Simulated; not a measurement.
Al: clamped-ion strain scan

Level of theory: DFT PBE+D3(BJ), scalar-relativistic, plane waves, PAW. The runs took a 420 eV cutoff, a Γ-centred 18×18×10 mesh and Gaussian smearing (0.15 eV). No spin polarisation. Energies are free energies at this smearing, counted from the undisturbed cell; pressure is positive in compression.

Zero of the scan (as given, not relaxed at this level; it stands at -3.2 GPa; this form isn't the usual structure):

```yaml
crystal:
  lattice:
    - [2.81246, 0.00000, 0.00000]
    - [-1.40623, 2.43566, 0.00000]
    - [0.00000, 0.00000, 4.86685]
  atoms:
    - { symbol: Al, position: [0.66667, 0.33333, 0.75000] }
    - { symbol: Al, position: [0.33333, 0.66667, 0.25000] }
```

The cell is strained by ε times the Voigt pattern (1, -1, 0, 0, 0, 0) (xx, yy, zz, yz, xz, xy; engineering shear) with fractional coordinates fixed. The cell is metallic on the mesh throughout.

Task: Over the sampled range (-0.0200 to 0.0200), is the undisturbed cell the lowest point?

Result: Yes, every other sampled point lies higher (or within rounding).

The scan:

```
      ε  ΔE (meV/atom)
-0.0200            2.7
-0.0150            1.6
-0.0100            0.8
-0.0050            0.2
 0.0000            0.0
 0.0050            0.2
 0.0100            0.7
 0.0150            1.5
 0.0175            1.9
 0.0200            2.5
```

Cost: 10 runs of about 1.3 core-minutes in all, on Intel Xeon Platinum 8259CL (Skylake/Cascade Lake) (shared hosts).